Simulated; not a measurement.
Density of states of As₂Se (I4_1/amd, a = 7.080 Å, b = 7.080 Å, c = 5.279 Å, α = 90.00°, β = 90.00°, γ = 90.00°), in states per eV and primitive cell, averaged over bins of 0.4 eV. Method: DFT PBE, scalar-relativistic, plane waves, PAW.

Cutoff 420 eV; k points 8×8×8 on the computed 6-atom cell (Γ-centred); Gaussian smearing, width 0.10 eV; no spin polarisation.

The cell is relaxed at this level. The states (both spins) are summed by tetrahedra on a 12×12×12 mesh at the self-consistent density. Energies are bin centres; the table starts no lower than −8 eV and ends at 6 eV, or lower where the solved bands end.

It is a metal at this level.

```tsv
E − E_F (eV)	total	As 4p	Se 4p	As 4s	Se 4s
-5.75	1.97	1.00	0.90	0.04	0.02
-5.35	3.38	1.89	1.30	0.11	0.05
-4.95	3.32	1.91	1.17	0.17	0.05
-4.55	3.58	1.89	1.42	0.19	0.06
-4.15	3.51	2.02	1.27	0.12	0.07
-3.75	3.05	1.96	0.90	0.11	0.06
-3.35	3.16	2.06	0.94	0.11	0.04
-2.95	3.72	2.25	1.23	0.15	0.06
-2.55	4.61	2.66	1.63	0.20	0.07
-2.15	3.96	1.90	1.74	0.22	0.05
-1.75	4.25	1.72	2.17	0.25	0.04
-1.35	3.54	1.31	1.98	0.17	0.02
-0.95	3.15	1.37	1.46	0.23	0.02
-0.55	2.69	1.35	0.99	0.27	0.02
-0.15	2.30	1.39	0.59	0.23	0.02
0.25	1.76	1.24	0.28	0.15	0.03
0.65	2.06	1.50	0.28	0.17	0.04
1.05	2.16	1.51	0.32	0.16	0.07
1.45	2.89	1.96	0.52	0.15	0.12
1.85	3.67	2.49	0.67	0.14	0.15
2.25	3.47	2.29	0.74	0.08	0.10
2.65	4.41	2.80	1.12	0.08	0.05
3.05	4.09	2.57	1.04	0.08	0.03
3.45	3.58	2.31	0.80	0.06	0.02
3.85	2.89	1.98	0.48	0.05	0.01
4.25	3.51	2.26	0.75	0.04	0.01
4.65	3.19	2.34	0.33	0.03	0.00
5.05	1.84	1.19	0.14	0.02	0.00
5.45	0.98	0.40	0.08	0.01	0.00
```

The columns after the total are the Löwdin projections on the occupied valence shells of the potentials. The rest of the total lies in shells that are empty in the free atom, which aren't projected, and between the atoms.

Whether As2Se exists in this form wasn't checked.

Time and hardware: 3 timed runs behind this (inputs of 2 to 6 atoms) needed 9.8 s to 5.6 min of wall time each, on one thread of AMD EPYC 7571 (where recorded). For example: PBE single point, 5.6 min. Launch command of the longest: `dft run input.yaml --threads 1 --pin off --max-ram 2560MiB --backend cpu --events-out ev --progress --plain --runs-dir out`. Some hosts were shared, and the program was a development build.
